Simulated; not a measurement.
## Where the states of TiAu lie

```cif
data_structure
_symmetry_space_group_name_H-M 'P 1'
_symmetry_Int_Tables_number 1
_cell_length_a 3.2540
_cell_length_b 3.2540
_cell_length_c 3.2540
_cell_angle_alpha 90.000
_cell_angle_beta 90.000
_cell_angle_gamma 90.000
_cell_volume 34.46
loop_
_atom_site_label
_atom_site_type_symbol
_atom_site_fract_x
_atom_site_fract_y
_atom_site_fract_z
_atom_site_occupancy
Ti1 Ti 0.50000 0.50000 0.50000 1
Au1 Au 0.00000 0.00000 0.00000 1
```

The runs use the primitive cell with vectors (3.254, 0.000, 0.000), (0.000, 3.254, 0.000), (0.000, 0.000, 3.254) Å, to which the k mesh refers.

The cell is COD entry 1510312, as deposited and not checked against the literature; nothing was relaxed.

Spin polarisation is left out, and whether a magnetic state lies lower isn't shown here.

No spin–orbit coupling, which matters for the heavy atoms here.

These are results of DFT, PBE, all-electron LAPW, scalar-relativistic, not measurements.

The runs use a Γ-centred 10×10×10 k mesh, Fermi–Dirac smearing of 0.08 eV, basis error target 1 meV/atom, no spin polarisation.

(1) Which of the resolved shells contributes most within 0.3 eV of the Fermi level?

(2) Where is the centre of the filled Au 5d states between -14 eV and the top of the filled states?

(3) Tabulate the density of states.

Answers

(1) Ti 3d, with 81 % of all states there; Au 5d follows with 8 %.

(2) -4.82 eV from the Fermi level.

(3) States per eV and cell, averaged over 0.6 eV, from -5.8 to 1.8 eV, with energies (bin centres) from the Fermi level; empty bins are left out. The partial columns, the largest 4 alone, are projections on Löwdin-orthogonalised atomic shells (those that the program's projection atoms carry: the occupied ones and, for some elements, an empty d or f shell; other empty shells have no column), summed over atoms of an element. Weights on diffuse s and p shells depend on that basis and aren't pure angular character.
| E (eV) | total | Au 5d | Ti 3d | Au 6s | Ti 4s |
| --- | --- | --- | --- | --- | --- |
| -5.6 | 4.28 | 3.65 | 0.33 | 0.14 | 0.12 |
| -5.0 | 5.22 | 4.74 | 0.35 | 0.05 | 0.05 |
| -4.4 | 4.22 | 3.69 | 0.24 | 0.17 | 0.07 |
| -3.8 | 1.29 | 0.93 | 0.11 | 0.11 | 0.11 |
| -3.2 | 0.77 | 0.36 | 0.13 | 0.16 | 0.10 |
| -2.6 | 0.78 | 0.30 | 0.19 | 0.21 | 0.04 |
| -2.0 | 0.44 | 0.12 | 0.15 | 0.08 | 0.06 |
| -1.4 | 0.95 | 0.11 | 0.52 | 0.05 | 0.16 |
| -0.8 | 1.56 | 0.17 | 0.94 | 0.05 | 0.19 |
| -0.2 | 2.99 | 0.24 | 2.36 | 0.05 | 0.07 |
| 0.4 | 3.13 | 0.17 | 2.73 | 0.05 | 0.03 |
| 1.0 | 2.34 | 0.10 | 2.14 | 0.02 | 0.03 |
| 1.6 | 3.80 | 0.23 | 3.45 | 0.03 | 0.04 |

The run behind this (2 atoms in its input) needed 30 s of wall time on one thread of AMD EPYC 7R13 (Zen 3), with a peak memory of 0.44 GiB. The command was `dft run input.yaml --threads 1 --pin off --max-ram 2048MiB --backend cpu --events-out ev --progress --plain --runs-dir out`. The host was shared, so the time is rough. The program was a development build.
